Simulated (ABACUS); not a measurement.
# YAs under changes of volume

One of the cells (24.515 Å³/atom); the others are scaled copies at fixed shape and fractional positions:

```
Y As
1.0
     0.00000    2.90500    2.90500
     2.90500    0.00000    2.90500
     2.90500    2.90500    0.00000
Y As
1 1
Direct
  0.50000 0.50000 0.50000
  0.00000 0.00000 0.00000
```

| Item | Value |
| --- | --- |
| Program | ABACUS 3.10.1 |
| Functional | PBE |
| Potentials or basis | PseudoDojo NC SR 0.4.1 PBE standard |
| Cutoff | 1361 eV |
| Density cutoff | 5442 eV |
| Basis | DZP LCAO (the cutoffs set its grid) |
| k mesh | 8 × 8 × 8 |
| Occupations | fermi-dirac, width 0.05 eV |
| Spin | no spin polarisation |

```csv
volume (Å³/atom),energy over the lowest point (meV/atom),pressure (GPa)
23.044,32.36,6.5
23.535,?,?
24.025,5.09,2.5
24.515,0.07,0.8
25.006,0.00,-0.7
25.496,4.46,-2.1
25.986,12.76,-3.4
```

Problem. What does the run at 23.535 Å³/atom give?

Solution. Energy over the lowest point 15.67 meV/atom; pressure 4.4 GPa.

Worked out: A Birch-Murnaghan fit of order 3 (a polynomial in V^(-2/3)) to the other rows has its minimum at 24.76 Å³/atom with B0 = V·E''(V) = 77 GPa and B' = 4.6. It gives 15.61 meV/atom at 23.535 Å³/atom, against the run's 15.67, and -dE/dV = 4.4 GPa, against 4.4.

Energies are extrapolated to zero smearing.

Caveats: the atomic orbitals were generated for these runs and aren't a published set; the basis of atomic orbitals isn't converged, which shifts pressures, moduli and gaps.

Time and hardware: 7 timed runs behind this (PBE equation of state; inputs of 2 atoms) took 6 to 7.3 s of wall time each (median 6.5 s), on 4 MPI ranks of AMD EPYC 7B13 (Zen 3). Launch command: `OMP_NUM_THREADS=1 mpirun -np 4 abacus > log`. The hosts were shared with other jobs, which can slow a run.
